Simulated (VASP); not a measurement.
Runs of VASP 6.6.1 on SrAlSi. It takes space group P-6m2 (No. 187, hexagonal). The conventional cell has a = 4.242 Å, b = 4.242 Å, c = 4.636 Å, α = 90.00°, β = 90.00°, γ = 120.00°. Around Sr (site symmetry -6m2) lie 6 Si at 3.37 Å and 6 Al at 3.37 Å. Around Al (site symmetry -6m2) lie 3 Si at 2.45 Å. Si (site symmetry -6m2) has 3 Al at 2.45 Å as nearest neighbours. Measurements of this composition are mostly on another form, of space group No. 191.

```csv
task,cell,cutoff (eV),gap on the mesh (eV),pressure (GPa)
single point,"biaxial strain in the a-b plane, c and atoms relaxed: +2.0 %",520,none,(a)
single point,"biaxial strain in the a-b plane, c and atoms relaxed: -2.0 %",520,none,2.7
single point,"P-6m2, 24.08 Å³/atom",520,none,0.2
relaxation of cell and atoms,relaxed,600,none,0.0
```

Alike in all rows: level PBEsol; potentials or basis VASP PAW PBE potentials, release 64 (Sr_sv, Al, Si); no spin polarisation; k mesh 12 × 12 × 10; smearing gaussian 0.1 eV.

Task: Estimate the missing entries.

Result: (a) -2.0.

Caveats: the PAW data sets were made with another functional, which shifts forces and pressure a little.

A k mesh can miss the band edges, and the runs leave out spin-orbit coupling on Sr.

A gap of «none» marks a metal or a gap under the smearing width.

Wall-clock times with 3 atoms in the input: PBEsol single point (3 runs), 86 s to 3.7 min each; PBEsol cell relaxation, 6.3 min. They ran on one MPI rank of Intel Xeon Platinum 8259CL (Skylake/Cascade Lake). Launch command: `mpirun -np 1 vasp_std > vasp.out`. This isn't a like-for-like benchmark. The hosts were shared with other jobs.
